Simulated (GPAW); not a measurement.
## ZrS in GPAW: the effect of functional

The system is ZrS.

```
CELL_PARAMETERS angstrom
0.00000 2.62500 2.62500
2.62500 0.00000 2.62500
2.62500 2.62500 0.00000
ATOMIC_POSITIONS crystal
Zr 0.00000 0.00000 0.00000
S 0.50000 0.50000 0.50000
```

* Program: GPAW 26.7.0
* Cutoff: 510 eV
* Basis: pw
* k mesh: 9 × 9 × 9
* Occupations: fermi-dirac, width 0.05 eV
* Spin: no spin polarisation
* Task of each run: phonons

The series moves functional from these settings.

| functional | lowest optical (cm^-1) | highest frequency (cm^-1) | volume per atom (A^3/atom) | pressure (GPa) |
| --- | --- | --- | --- | --- |
| LDA | 265.3 | 265.3 | 16.81 | -0.04755 |
| PBEsol | 259.1 | 259.1 | 17.16 | -0.01682 |
| PBE | ? | ? | ? | ? |
| r2SCAN | 236.3 | 236.3 | 17.78 | 0.03422 |

Problem. What does the run at PBE give?

Solution. Lowest optical (cm^-1) 236.7; highest frequency (cm^-1) 236.7; volume per atom (A^3/atom) 17.76; pressure (GPa) 0.03793.

Run time: the GPAW run behind this (2 atoms in its input) needed 17 min (wall time) on one thread of Arm Neoverse V1. The host was shared with other jobs, which can slow a run.
